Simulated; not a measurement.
The system is CuO.

```xyz
4
Lattice="1.9910 -2.1536 0.0000 1.9910 2.1536 0.0000 0.0000 0.0000 5.1559" Properties=species:S:1:pos:R:3 pbc="T T T"
Cu    0.9955   -1.0768    0.0000
Cu    0.9955    1.0768    2.5780
O     1.9910    0.0000    1.2890
O     1.9910    0.0000    3.8669
```

Measurements of this composition are mostly on another form, of space group No. 15.

Base run:

| Property | Result |
| --- | --- |
| Program | unnamed code |
| Functional | PBE |
| Potentials or basis | built-in PAW |
| Cutoff | 420 eV (not typed: the program's choice for these potentials) |
| k mesh | 9 × 9 × 5 |
| Occupations | fermi-dirac, width 0.05 eV |
| Spin | no spin polarisation |
| Hubbard terms | Cu d U = 8 eV |

Its results: band gap on the k mesh none (metal or under the smearing width); pressure 6.2 GPa.

**Question.** The run is repeated on the same cell with these changes: hubbard terms from Cu d U = 8 eV to Cu d U = 1 eV. What comes out?

**Answer.** Band gap on the k mesh none (metal or under the smearing width); pressure 1.9 GPa.

Caveats: the run has no spin polarisation; U without spin polarisation on a metal has little footing.

Timing: two timed runs behind this (inputs of 4 atoms) needed 14 s of wall time each, on 2 threads of Arm Neoverse V1. Launch command: `dft run input.yaml --threads 2 --pin off --max-ram 5632MiB --backend cpu --events-out ev --progress --plain --runs-dir out`. The hosts were shared, and the program was a development build.
